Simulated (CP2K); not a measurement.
Crystal: AlIr.

```
Ir Al
1.0
     2.99455    0.00000    0.00000
     0.00000    2.99455    0.00000
     0.00000    0.00000    2.99455
Ir Al
1 1
Direct
  0.50000 0.50000 0.50000
  0.00000 0.00000 0.00000
```

The cell comes from a database or a generator and needn't be the stable form of this composition.

Base run:

```yaml
Program: CP2K 2026.2
Functional: PBEsol
Potentials_or_basis: POTENTIAL_UZH Ir GTH-PBE-q17, Al GTH-PBE-q3; TZVP-MOLOPT-PBE-GTH basis
Density_cutoff: 9184 eV
k_mesh: 9 × 9 × 9
Occupations: fermi-dirac, width 0.05 eV
Spin: no spin polarisation
```

Its results: band gap on the k mesh none (metal or under the smearing width); pressure 0.3 GPa.

Problem. After a change of settings the same cell gave: band gap on the k mesh none (metal or under the smearing width); pressure 5.6 GPa. Which change was it?
A. functional from PBEsol to HLE17
B. functional from PBEsol to revPBE
C. functional from PBEsol to BLYP
D. functional from PBEsol to AM05

Solution. B.

revPBE binds less tightly than PBEsol, so the same cell stands under more pressure.

Caveats: the potentials were made for another functional, which shifts forces and pressure; spin-orbit coupling is left out, which moves the levels of the heavy elements; the basis of atomic orbitals isn't converged, which shifts pressures, moduli and gaps.

Runs at the PBE level aren't shown here.

Run times: 6 timed runs behind this (inputs of 2 atoms) took 55 s to 2.6 min of wall time each (median 61 s), on one thread of Arm Neoverse V1. Among them: PBEsol band structure, 60 s; revPBE band structure, 61 s; AM05 band structure, 61 s; BLYP band structure, 69 s; HLE17 band structure, 2.6 min. Each time covers all that its run computed. The hosts were shared with other jobs, which can slow a run.
